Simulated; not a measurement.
Si3N4 (P31c) from a database of computed structures at its r2SCAN geometry, run at 2 levels of theory. Spin-unpolarised throughout; all numbers are computed.

The HSE06 input:
```yaml
crystal:
  lattice:
    - [7.7523295384, 0.0, 0.0]
    - [-3.8761647692, 6.7137143188, 0.0]
    - [0.0, 0.0, 5.6193093832]
  atoms:
    - { symbol: Si, position: [0.0820409081, 0.5695713112, 0.1963076213] }
    - { symbol: Si, position: [0.4875304031, 0.9179590919, 0.1963076213] }
    - { symbol: Si, position: [0.9137212673, 0.1671593706, 0.988482089] }
    - { symbol: Si, position: [0.5695713112, 0.0820409081, 0.6963076213] }
    - { symbol: Si, position: [0.0862787327, 0.2534381033, 0.488482089] }
    - { symbol: Si, position: [0.1671593706, 0.9137212673, 0.488482089] }
    - { symbol: Si, position: [0.4304286888, 0.5124695969, 0.1963076213] }
    - { symbol: Si, position: [0.7465618967, 0.8328406294, 0.488482089] }
    - { symbol: Si, position: [0.9179590919, 0.4875304031, 0.6963076213] }
    - { symbol: Si, position: [0.5124695969, 0.4304286888, 0.6963076213] }
    - { symbol: Si, position: [0.8328406294, 0.7465618967, 0.988482089] }
    - { symbol: Si, position: [0.2534381033, 0.0862787327, 0.988482089] }
    - { symbol: "N", position: [0.3446659961, 0.3902117556, 0.4690321716] }
    - { symbol: "N", position: [0.0455457595, 0.6553340039, 0.4690321716] }
    - { symbol: "N", position: [0.3902117556, 0.3446659961, 0.9690321716] }
    - { symbol: "N", position: [0.6097882444, 0.9544542405, 0.4690321716] }
    - { symbol: "N", position: [0.0, 0.0, 0.9891472496] }
    - { symbol: "N", position: [0.9965865239, 0.3148100526, 0.7349236956] }
    - { symbol: "N", position: [0.0, 0.0, 0.4891472496] }
    - { symbol: "N", position: [0.6666666667, 0.3333333333, 0.6407436978] }
    - { symbol: "N", position: [0.6817764713, 0.6851899474, 0.2349236956] }
    - { symbol: "N", position: [0.6553340039, 0.0455457595, 0.9690321716] }
    - { symbol: "N", position: [0.9544542405, 0.6097882444, 0.9690321716] }
    - { symbol: "N", position: [0.3333333333, 0.6666666667, 0.1407436978] }
    - { symbol: "N", position: [0.0034134761, 0.3182235287, 0.2349236956] }
    - { symbol: "N", position: [0.3182235287, 0.0034134761, 0.7349236956] }
    - { symbol: "N", position: [0.6851899474, 0.6817764713, 0.7349236956] }
    - { symbol: "N", position: [0.3148100526, 0.9965865239, 0.2349236956] }
kpoints:
  mp_grid: { grid: [3, 3, 4] }
  band_path:
    path:
      - [0.0, 0.0, 0.0]
      - [0.5, 0.0, 0.0]
      - [0.3333333333, 0.3333333333, 0.0]
      - [0.0, 0.0, 0.5]
      - [0.5, 0.0, 0.5]
      - [0.3333333333, 0.3333333333, 0.5]
      - [0.3125, 0.338542, 0.0]
    npoints: 1
hamiltonian:
  xc: hse06
scf:
  occupations: { method: fixed }
  n_extra_bands: 11
output:
  forces: true
  stress: true
  eigenvalues: true
```

Main results, then, where recorded, the levels near the gap in eV from the Fermi energy (columns number the bands from 0), one row a point of the path (Γ, M, K, A, L, H, (0.312, 0.339, 0)):
```
Crystal: 28 atoms, lattice volume = 292.468 Å³
Symmetry: 6 space group operations
Space group: P31c (ITA 159)
```
```
Basis set: ecut = 420 eV, 5689 PW (Γ)
Bands: 75, of which v1, the nominal top of the filled ones, is band 64 counted from 1 (63 counted from 0)
k-points: 10 of 36 (time reversal used)
Exchange kernel: α = 0.2500, screened, ω = 0.2079 Å⁻¹, Wigner–Seitz truncation, v(0) = 1046.5621 eV·Å³, q-mesh 3×3×4
hybrid outer 1: dexx = +5.312e-2 eV, tail = 6.41e-5 eV
hybrid outer 2: dexx = +8.650e-7 eV, tail = 3.14e-8 eV, Δε = 1.56e-3 eV, ΔF = 2.43e-3 eV/Å
Free energy (F): -13810.204846 eV
Fermi energy:    7.061535 eV
--- Forces (eV/Å), atoms counted from 1 ---
  atom   1  Si      0.03087      0.05378      0.00617
  atom   2  Si      0.03114    -0.05362      0.00617
  atom   3  Si    -0.01008    -0.00508    -0.01152
  atom   4  Si      0.03114      0.05362      0.00617
  atom   5  Si      0.00944      0.00619    -0.01152
  atom   6  Si      0.00064    -0.01127    -0.01152
  atom   7  Si    -0.06201    -0.00015      0.00617
  atom   8  Si    -0.01008      0.00508    -0.01152
  atom   9  Si    -0.06201      0.00015      0.00617
  atom  10  Si      0.03087    -0.05378      0.00617
  atom  11  Si      0.00944    -0.00619    -0.01152
  atom  12  Si      0.00064      0.01127    -0.01152
  atom  13  N       0.00200    -0.00289    -0.00896
  atom  14  N     -0.00351    -0.00029    -0.00896
  atom  15  N     -0.00351      0.00029    -0.00896
  atom  16  N       0.00150      0.00318    -0.00896
  atom  17  N       0.00000      0.00000      0.00024
  atom  18  N     -0.03962    -0.01524    -0.00101
  atom  19  N       0.00000      0.00000      0.00024
  atom  20  N       0.00000      0.00000      0.04575
  atom  21  N     -0.03962      0.01524    -0.00101
  atom  22  N       0.00150    -0.00318    -0.00896
  atom  23  N       0.00200      0.00289    -0.00896
  atom  24  N       0.00000      0.00000      0.04575
  atom  25  N       0.03300      0.02669    -0.00101
  atom  26  N       0.00661      0.04193    -0.00101
  atom  27  N       0.03300    -0.02669    -0.00101
  atom  28  N       0.00661    -0.04193    -0.00101
--- Stress (GPa, compression-positive) ---
       -0.713267       0.000000       0.000000
        0.000000      -0.713267       0.000000
        0.000000       0.000000      -0.642020
  P = ⅓ Tr σ = -0.6895 GPa (-6.895 kbar)
```
```tsv
band_60	band_61	band_62	band_63	band_64	band_65	band_66
-0.756	-0.733	-0.374	-0.064	6.137	6.137	6.512
-0.889	-0.711	-0.568	0.000	6.462	6.749	6.855
-1.015	-0.692	-0.692	0.000	6.906	6.906	7.120
-1.028	-1.028	-0.510	-0.510	7.539	7.539	7.539
-1.054	-1.054	-0.590	-0.590	6.806	6.806	7.115
-1.151	-1.144	-0.612	-0.612	6.746	6.746	7.269
-0.997	-0.701	-0.683	0.000	6.868	6.940	7.114
```

With HSE06 the valence top lies at M and the conduction bottom at Γ, 6.14 eV higher; the smallest vertical gap, at Γ, is 6.20 eV.

PBE0. Against the first input these blocks differ (the band path and keys that only write files left aside):
```yaml
hamiltonian:
  xc: pbe0
```

```
Basis set: ecut = 420 eV, 5689 PW (Γ)
Bands: 75, of which v1, the nominal top of the filled ones, is band 64 counted from 1 (63 counted from 0)
k-points: 10 of 36 (time reversal used)
Exchange kernel: α = 0.2500, full range, Wigner–Seitz truncation, v(0) = 16545.0574 eV·Å³, q-mesh 3×3×4
hybrid outer 1: dexx = +7.062e-2 eV, tail = 9.94e-5 eV
hybrid outer 2: dexx = +2.080e-6 eV, tail = 3.00e-8 eV, Δε = 2.62e-3 eV, ΔF = 3.10e-3 eV/Å
Free energy (F): -13813.424048 eV
Fermi energy:    6.665914 eV
--- Forces (eV/Å), atoms counted from 1 ---
  atom   1  Si      0.02914      0.04944      0.00472
  atom   2  Si      0.02825    -0.04996      0.00472
  atom   3  Si    -0.00876    -0.00418    -0.00902
  atom   4  Si      0.02825      0.04996      0.00472
  atom   5  Si      0.00800      0.00550    -0.00902
  atom   6  Si      0.00076    -0.00968    -0.00902
  atom   7  Si    -0.05739      0.00051      0.00472
  atom   8  Si    -0.00876      0.00418    -0.00902
  atom   9  Si    -0.05739    -0.00051      0.00472
  atom  10  Si      0.02914    -0.04944      0.00472
  atom  11  Si      0.00800    -0.00550    -0.00902
  atom  12  Si      0.00076      0.00968    -0.00902
  atom  13  N       0.00165    -0.00289    -0.01004
  atom  14  N     -0.00333      0.00001    -0.01004
  atom  15  N     -0.00333    -0.00001    -0.01004
  atom  16  N       0.00168      0.00288    -0.01004
  atom  17  N       0.00000      0.00000      0.00041
  atom  18  N     -0.04050    -0.01656    -0.00259
  atom  19  N       0.00000      0.00000      0.00041
  atom  20  N       0.00000      0.00000      0.05046
  atom  21  N     -0.04050      0.01656    -0.00259
  atom  22  N       0.00168    -0.00288    -0.01004
  atom  23  N       0.00165      0.00289    -0.01004
  atom  24  N       0.00000      0.00000      0.05046
  atom  25  N       0.03459      0.02680    -0.00259
  atom  26  N       0.00591      0.04336    -0.00259
  atom  27  N       0.03459    -0.02680    -0.00259
  atom  28  N       0.00591    -0.04336    -0.00259
--- Stress (GPa, compression-positive) ---
       -0.852953       0.000000       0.000000
        0.000000      -0.852953       0.000000
        0.000000       0.000000      -0.791484
  P = ⅓ Tr σ = -0.8325 GPa (-8.325 kbar)
```
```tsv
band_60	band_61	band_62	band_63	band_64	band_65	band_66
-0.756	-0.732	-0.373	-0.065	6.897	6.897	7.262
-0.890	-0.710	-0.569	0.000	7.224	7.513	7.623
-1.017	-0.693	-0.693	0.000	7.671	7.671	7.892
-1.029	-1.029	-0.510	-0.510	8.309	8.309	8.309
-1.055	-1.055	-0.591	-0.591	7.569	7.569	7.882
-1.154	-1.147	-0.613	-0.613	7.509	7.509	8.038
-0.999	-0.701	-0.684	0.000	7.632	7.706	7.886
```

PBE0 gives an indirect gap of 6.90 eV, from M to Γ; the least direct gap is 6.96 eV at Γ. With the atoms held, the mean pressure is -0.8 GPa (compression positive). (The program warns that its thresholds are loose for a hybrid's stress.)

Totals of different functionals can't be compared.

The meshes of the hybrids are coarse, so their gaps aren't converged to the digits shown.

Wall-clock times with 28 atoms in the input: PBE band structure, 6.2 s; PBE relaxation, 8.3 s; r2SCAN relaxation, 11 s; HSE06 single point, 81 s; PBE0 single point, 95 s. They ran on one NVIDIA H100 GPU, with 4 threads of AMD EPYC 7R13 (Zen 3). The times give a sense of scale, and aren't a controlled comparison. The hosts were shared, so the times are rough. The program was a development build.
